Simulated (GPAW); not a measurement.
# CsH (Fm-3m) in GPAW: single point with PBE

Aim: the single point of CsH with PBE.

All numbers are computed with GPAW 26.7.0; they aren't measurements. Logs are shortened: lines on timing, memory, paths and dates and some standing lists are left out, and cuts for length are marked. The log counts tension as positive stress, the text compression.

### 1 The structure

Symmetry: Fm-3m, No. 225, cubic system. The conventional cell has a = 6.376 Å, b = 6.376 Å, c = 6.376 Å, α = 90.00°, β = 90.00°, γ = 90.00°. Cs (site symmetry m-3m) has 6 H at 3.19 Å as nearest neighbours. H (site symmetry m-3m) is surrounded by 6 Cs at 3.19 Å.

### 2 Single point, PBE

run.py

```python
from ase.dft.bandgap import bandgap
from ase.io import read, write
from ase.units import GPa
from gpaw import GPAW, PW, setup_paths

setup_paths.insert(0, '.')

atoms = read('POSCAR')

calc = GPAW(mode=PW(450),
            xc='PBE',
            kpts={'size': (6, 6, 6), 'gamma': True},
            occupations={'name': 'fermi-dirac', 'width': 0.05},
            nbands=13,
            convergence={'density': 1e-05, 'energy': 1e-05},
            maxiter=80,
            txt='gpaw.txt')
atoms.calc = calc
energy = atoms.get_potential_energy()
forces = atoms.get_forces()
stress = atoms.get_stress()
calc.write('gs.gpw')
write('result.traj', atoms)
print(f'Energy: {energy:.6f} eV')
print('Forces (eV/A):')
print(forces.round(4))
print('Stress (GPa):', (stress / GPa).round(3))
print('Fermi level:', round(calc.get_fermi_level(), 4), 'eV')
print(f'Gap: {bandgap(calc)[0]:.4f} eV, direct: {bandgap(calc, direct=True)[0]:.4f} eV')
```

POSCAR

```
CsH
1.0
    0.0000000000      3.1880000000      3.1880000000
    3.1880000000      0.0000000000      3.1880000000
    3.1880000000      3.1880000000      0.0000000000
Cs H
1 1
Direct
    0.0000000000      0.0000000000      0.0000000000
    0.5000000000      0.5000000000      0.5000000000
```

Potentials or basis: PAW data sets generated in the run's folder for this functional, pw.

The run is started by

```sh
> gpaw-setup -f PBE Cs H
> OMP_NUM_THREADS=1 python run.py
```

gpaw.txt:

```text
__  _  _
 | _ |_)|_||  |
 |__||  | ||/\| - 26.7.0

Input parameters:
  mode=PW(ecut=450.00000000000006),
  convergence={'density': 1e-05, 'energy': 1e-05},
  kpts=MonkhorstPack(size=(6, 6, 6), gamma=True),
  maxiter=80,
  nbands=13,
  occupations=Occupations(name='fermi-dirac', width=0.05),
  xc=XC(name='PBE')

Diagonalizing LCAO Hamiltonian
Converting LCAO to pw mode

                 H

       Cs

Atoms  # Å, Bohr magnetons
|   | symbol |        x |        y |        z |    initial magnetic moments |
|---|--------|----------|----------|----------|-----------------------------|
| 0 |     Cs | 0.000000 | 0.000000 | 0.000000 | ( 0.0000,  0.0000,  0.0000) |
| 1 |      H | 3.188000 | 3.188000 | 3.188000 | ( 0.0000,  0.0000,  0.0000) |

Unit cell  # Å
| periodic |        x |        y |        z |  lengths |    angles |
|----------|----------|----------|----------|----------|-----------|
|      yes | 0.000000 | 3.188000 | 3.188000 | 4.508513 | 60.000000 |
|      yes | 3.188000 | 0.000000 | 3.188000 | 4.508513 | 60.000000 |
|      yes | 3.188000 | 3.188000 | 0.000000 | 4.508513 | 60.000000 |

Number of symmetries: 48
Symmetry operations  # r_c * U_cc + t_c -> r_c
|    | kind |            matrix            |
|----|------|------------------------------|
|  0 |  σ   |  1, 0, 0,  1, 0,-1,  1,-1, 0 |
|  1 |  C2  |  1, 0, 0,  1,-1, 0,  1, 0,-1 |
|  2 |  E   |  1, 0, 0,  0, 1, 0,  0, 0, 1 |
|  3 |  σ   |  1, 0, 0,  0, 0, 1,  0, 1, 0 |
|  4 |  C4  |  1, 0,-1,  1, 0, 0,  1,-1, 0 |
|  5 |  S6  |  1, 0,-1,  1,-1, 0,  1, 0, 0 |
|  6 |  σ   |  1, 0,-1,  0, 1,-1,  0, 0,-1 |
|  7 |  C3  |  1, 0,-1,  0, 0,-1,  0, 1,-1 |
|  8 |  S6  |  1,-1, 0,  1, 0, 0,  1, 0,-1 |
|  9 |  C4  |  1,-1, 0,  1, 0,-1,  1, 0, 0 |
| 10 |  C3  |  1,-1, 0,  0,-1, 1,  0,-1, 0 |
| 11 |  σ   |  1,-1, 0,  0,-1, 0,  0,-1, 1 |
| 12 |  σ   |  0, 1, 0,  1, 0, 0,  0, 0, 1 |
| 13 |  C4  |  0, 1, 0,  0, 1,-1, -1, 1, 0 |
| 14 |  C3  |  0, 1, 0,  0, 0, 1,  1, 0, 0 |
| 15 |  S6  |  0, 1, 0, -1, 1, 0,  0, 1,-1 |
| 16 |  C2  |  0, 1,-1,  1, 0,-1,  0, 0,-1 |
| 17 |  σ   |  0, 1,-1,  0, 1, 0, -1, 1, 0 |
| 18 |  S4  |  0, 1,-1,  0, 0,-1,  1, 0,-1 |
| 19 |  C4  |  0, 1,-1, -1, 1, 0,  0, 1, 0 |
| 20 |  C3  |  0, 0, 1,  1, 0, 0,  0, 1, 0 |
| 21 |  σ   |  0, 0, 1,  0, 1, 0,  1, 0, 0 |
| 22 |  S6  |  0, 0, 1,  0,-1, 1, -1, 0, 1 |
| 23 |  C4  |  0, 0, 1, -1, 0, 1,  0,-1, 1 |
| 24 |  S4  |  0, 0,-1,  1, 0,-1,  0, 1,-1 |
| 25 |  C3  |  0, 0,-1,  0, 1,-1,  1, 0,-1 |
| 26 |  C2  |  0, 0,-1,  0,-1, 0, -1, 0, 0 |
| 27 |  S6  |  0, 0,-1, -1, 0, 0,  0,-1, 0 |
| 28 |  S4  |  0,-1, 1,  1,-1, 0,  0,-1, 0 |
| 29 |  C4  |  0,-1, 1,  0, 0, 1, -1, 0, 1 |
| 30 |  C2  |  0,-1, 1,  0,-1, 0,  1,-1, 0 |
| 31 |  σ   |  0,-1, 1, -1, 0, 1,  0, 0, 1 |
| 32 |  C3  |  0,-1, 0,  1,-1, 0,  0,-1, 1 |
| 33 |  S6  |  0,-1, 0,  0, 0,-1, -1, 0, 0 |
| 34 |  S4  |  0,-1, 0,  0,-1, 1,  1,-1, 0 |
| 35 |  C2  |  0,-1, 0, -1, 0, 0,  0, 0,-1 |
| 36 |  C2  | -1, 1, 0,  0, 1, 0,  0, 1,-1 |
| 37 |  S6  | -1, 1, 0,  0, 1,-1,  0, 1, 0 |
| 38 |  S4  | -1, 1, 0, -1, 0, 1, -1, 0, 0 |
| 39 |  C3  | -1, 1, 0, -1, 0, 0, -1, 0, 1 |
| 40 |  S6  | -1, 0, 1,  0, 0, 1,  0,-1, 1 |
| 41 |  C2  | -1, 0, 1,  0,-1, 1,  0, 0, 1 |
| 42 |  C3  | -1, 0, 1, -1, 1, 0, -1, 0, 0 |
[... 62 lines left out ...]
    | kind |    occ | energy [eV] | rcut [Å] |
    |------|--------|-------------|----------|
    |   5s |  2.000 |     -26.706 |    1.164 |
    |   6s |  1.000 |      -2.085 |    1.164 |
    |   5p |  6.000 |     -13.523 |    1.058 |
    |    p |        |      13.689 |    1.058 |
    |    d |        |       0.000 |    1.058 |

    Using partial waves for Cs as LCAO basis

  H:
    name:    Hydrogen
    Z:       1.0
    valence: 1
    core:    0
    charge:  0.0  # [|e|]
    compensation charges:
      type: gauss
      rc: 0.15  # [Å]
      lmax: 2
    cutoffs:
      filter: 0.85  # [Å]
      core: 0.53  # [Å]
    projectors
    | kind |    occ | energy [eV] | rcut [Å] |
    |------|--------|-------------|----------|
    |   1s |  1.000 |      -6.494 |    0.476 |
    |    s |        |      20.717 |    0.476 |
    |    p |        |       0.000 |    0.476 |

    Using partial waves for H as LCAO basis

Reference energy: -211812.568258  # eV

eigensolver:
  PPCG
  Converge bands: occupied
  niter=2

density mixing:
  MSR1-Mixer
  Pratt-step length: 0.05
  Maximum mixing coefficient: 0.75
  Old densities: 10
  SVD Regularization: 0.005
  Good broyden scale: 1.0
  Trust region scale: 1.0
  Backstep threshold: 4.0
  History deletion threshold: 6.0
  Fourier metric: weight=20.0, sigma=0.015

occupation numbers:
  Fermi-Dirac:
    width: 0.0500  # eV

poisson solver:
  ecut: 3600.0000000000005  # eV

xc functional:
  name: PBE with 2 nearest neighbor stencil

convergence criteria:
- Maximum integral of absolute [dens]ity change: 1e-05 electrons / valence electron
- Maximum [total energy] change in last 3 cyles: 1e-05 eV / valence electron
- Maximum integral of absolute [eigenst]ate change: 4e-08 eV^2 / valence electron
maximum number of iterations: 80

SCF iterations
|iter     | |      energy | eigst |  dens |
|---------|-|-------------|-------|-------|
|iter:   1| |   -5.860432 | -0.92 |       |
|iter:   2| |   -5.627953 | -2.95 | -0.87 |
|iter:   3| |   -4.506865 | -1.51 | -0.90 |
|iter:   4| |   -4.509719 | -3.17 | -1.59 |
|iter:   5| |   -4.513613 | -3.70 | -1.86 |
|iter:   6| |   -4.513675 | -4.99 | -2.82 |
|iter:   7| |   -4.513684c| -6.13 | -3.36 |
|iter:   8| |   -4.513684c| -7.45c| -4.34 |
|iter:   9| |   -4.513684c| -7.88c| -4.92 |
|iter:  10| |   -4.513684c| -8.27c| -5.51c|

Converged in 10 steps
Energy contributions relative to reference atoms: (reference = -211812.568258)

Energy contributions:
  Kinetic:           4.192130
  Coulomb:          -3.478874
  Zero:             -0.052145
  External:          0.000000
  Xc:               -5.174796
  Entropy:          -0.000000
  Spinorbit:         0.000000
  ----------------------------
  Free energy:      -4.513684
  Extrapolated:     -4.513684

dipole moment: (-35.873218, -35.873218, -35.873218)  # |e|*Ang

Fermi level: 3.789
Eigenvalues  # (at kpt = [0.000, 0.000, 0.000])
| band index |      eig [eV] | occ [0-2] |
|------------|---------------|-----------|
|          0 |       -18.592 |     2.000 |
|          1 |        -5.086 |     2.000 |
|          2 |        -5.086 |     2.000 |
|          3 |        -5.086 |     2.000 |
|          4 |         1.119 |     2.000 |
|          5 |         8.045 |     0.000 |
|          6 |         8.045 |     0.000 |
|          7 |         8.045 |     0.000 |
|          8 |         8.705 |     0.000 |
|          9 |         9.800 |     0.000 |
|         10 |         9.800 |     0.000 |
|         11 |        11.771 |     0.000 |
|         12 |        12.617 |     0.000 |

Gap: 2.320 eV
Transition (v -> c):
  (s=0, k=15, n=4, [0.50, 0.50, 0.50]) -> (s=0, k=15, n=5, [0.50, 0.50, 0.50])
No difference between direct/indirect transitions

Forces  # eV/Ang
|        x |       y |        z |
|----------|---------|----------|
|  0.00000 | 0.00000 | -0.00000 |  # Cs   0
| -0.00000 | 0.00000 |  0.00000 |  # H    1

Stress tensor  # eV/Ang^3
|         x |         y |         z |
|-----------|-----------|-----------|
| -0.001203 |  0.000000 |  0.000000 |
|  0.000000 | -0.001203 |  0.000000 |
|  0.000000 |  0.000000 | -0.001203 |

# Writing to gs.gpw (mode='')
```

It took 11 s on 1 thread of Arm Neoverse V1, shared host; peak memory 0.14 GiB.

What came out:

```
Free energy            : -4.5137 eV
Pressure               : 0.2 GPa
Band gap on the k mesh : 2.32 eV, direct
```

Levels at points of the mesh, in eV from the valence-band top:
| k point | band 3 | band 4 | band 5 | band 6 | band 7 | band 8 |
| --- | --- | --- | --- | --- | --- | --- |
| (0.00, 0.00, 0.00) | -7.90 | -7.90 | -1.70 | 5.23 | 5.23 | 5.23 |
| (0.50, 0.50, 0.00) | -8.17 | -8.17 | -1.14 | 3.20 | 5.71 | 7.99 |
| (0.50, 0.50, 0.50) | -7.99 | -7.99 | 0.00 | 2.32 | 4.79 | 4.79 |

Caveat: the cutoff is short for stress and forces, so pressures can be off by a GPa or more; spin-orbit coupling is left out, which moves the levels of the heavy elements. A k mesh can miss the band edges.
